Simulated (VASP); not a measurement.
Ti3Nb under changes of volume

One of the cells (18.008 Å³/atom); the others are scaled copies at fixed shape and fractional positions:

```
Nb Ti
1.0
     4.16081    0.00000    0.00000
     0.00000    4.16081    0.00000
     0.00000    0.00000    4.16081
Nb Ti
1 3
Direct
  0.00000 0.00000 0.00000
  0.50000 0.50000 0.00000
  0.50000 0.00000 0.50000
  0.00000 0.50000 0.50000
```

The cell comes from a database or a generator and needn't be the stable form of this composition.

| Property | Result |
| --- | --- |
| Program | VASP 6.6.1 |
| Functional | PBEsol |
| Potentials or basis | VASP PAW PBE potentials, release 64 (Nb_sv, Ti_sv) |
| Cutoff | 520 eV |
| k mesh | 7 × 7 × 7 |
| Occupations | fermi-dirac, width 0.05 eV |
| Spin | no spin polarisation |

| volume (Å³/atom) | energy over the lowest point (meV/atom) | pressure (GPa) |
| --- | --- | --- |
| 16.596 | ? | ? |
| 16.949 | 0.00 | -0.4 |
| 17.302 | 3.85 | -2.9 |
| 18.008 | 26.97 | -7.3 |
| 18.361 | 45.29 | -9.3 |
| 18.715 | 67.62 | -11.0 |

Problem. What does the run at 16.596 Å³/atom give?

Solution. Energy over the lowest point 1.99 meV/atom; pressure 2.4 GPa.

Worked out: A Birch-Murnaghan fit of order 3 (a polynomial in V^(-2/3)) to the other rows has its minimum at 16.89 Å³/atom, just outside them, with B0 = V·E''(V) = 129 GPa and B' = 3.8. It gives 2.01 meV/atom at 16.596 Å³/atom, against the run's 1.99, and -dE/dV = 2.3 GPa, against 2.4.

Energies are extrapolated to zero smearing.

Caveats: the PAW data sets were made with another functional, which shifts forces and pressure a little.

Cost: 6 timed runs behind this (PBEsol equation of state; inputs of 4 atoms) needed 24 to 33 s of wall time each (median 28 s), on one MPI rank of Intel Xeon 6975P-C (Granite Rapids). Launch command: `mpirun -np 1 vasp_std > vasp.out`. The hosts were shared with other jobs, which can slow a run.
